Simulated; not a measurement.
CdTe: equation of state with PBEsol

CdTe:

```
Te Cd
1.0
     4.63327    0.00000    0.00000
    -2.31663    4.01253    0.00000
     0.00000    0.00000    7.60243
Te Cd
2 2
Direct
  0.66667 0.33333 0.87464
  0.33333 0.66667 0.37464
  0.66667 0.33333 0.50036
  0.33333 0.66667 0.00036
```

Measurements of this composition are mostly on another form, of space group No. 216.

| Property | Result |
| --- | --- |
| Program | unnamed code |
| Task | equation of state |
| Functional | PBEsol |
| Potentials or basis | all-electron LAPW, scalar-relativistic |
| Basis error allowed | 0.002 eV/atom |
| k mesh | 7 × 7 × 4 |
| Occupations | fermi-dirac, width 0.05 eV |
| Spin | no spin polarisation |

```
Equilibrium volume                        : 34.18 Å³/atom
Bulk modulus at fixed shape and positions : 41 GPa
Pressure derivative of the bulk modulus   : 4.8
```

Energy against volume, from the lowest point:
| volume (Å³/atom) | energy (meV/atom) |
| --- | --- |
| 33.214 | 3.47 |
| 33.921 | 0.00 |
| 34.628 | 0.46 |
| 35.334 | 4.40 |
| 36.041 | 11.43 |
| 36.748 | 21.20 |
| 37.454 | 33.41 |

All runs of the series together: 3.9 min on 2 threads of Arm Neoverse V1 (shared host).

Caveat: the cell was scaled at fixed shape and fractional positions, which overstates the stiffness of a crystal with free parameters, most of all of layers and chains. Spin-orbit coupling is left out, which matters for the levels of Te.
